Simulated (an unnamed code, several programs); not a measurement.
A 4-atom cell of Sr2NCl started from a crystallographic database, relaxed with PBE in the unnamed code (plane waves, PAW): it is trigonal, R-3m (No. 166); a = 3.907 Å, c = 21.299 Å in the conventional setting, 23.46 Å³ an atom. Around Sr lie 3 N at 2.63 Å and 3 Cl at 3.15 Å; around N lie 6 Sr at 2.63 Å; around Cl lie 6 Sr at 3.15 Å. The cell was then scaled with its shape and fractional coordinates held, which makes it stiffer than a relaxed compression. Spin-unpolarised throughout; all numbers are computed.

```
V (Å³/atom)  E (meV/atom)
     22.056         15.70
     23.464          0.00
     24.168          3.12
     24.872         12.14
```

(1) Pass a cubic E = c₀ + c₁u + c₂u² + c₃u³, with u = V − 23.640 Å³, through these points.

(2) Where is the minimum, and what bulk modulus follows?

(3) Predict the energy and the pressure at the withheld volume, 22.760 Å³.

Results:

(1) c₀ = 0.17, c₁ = +2.164, c₂ = 6.754, c₃ = -0.5063 (meV and Å³).

(2) dE/du = 0 at u = -0.157, so V₀ = 23.48 Å³. B = V₀ d²E/dV² = 23.48 × (2c₂ + 6c₃u) = 23.48 × 13.987 = 328 meV/Å³, and 1 meV/Å³ is 0.16022 GPa: 53 GPa. A third-order Birch-Murnaghan fit to all five points gives 23.48 Å³ and 52 GPa.

(3) With u = -0.880: E ≈ 3.84 meV and P = −dE/dV ≈ +1.75 GPa. The run gives 3.78 meV and, from its stress, +1.74 GPa.

Run times: 5 of the runs behind this (PBE single point; inputs of 4 atoms) needed 1.8 to 2.3 s of wall time each (median 2 s), on 2 threads of Arm Neoverse V1. Launch command: `dft run input.yaml --threads 2 --pin off --max-ram 2764MiB --backend cpu --events-out ev --progress --plain --runs-dir out`. The hosts were shared, and the unnamed code was a development build.
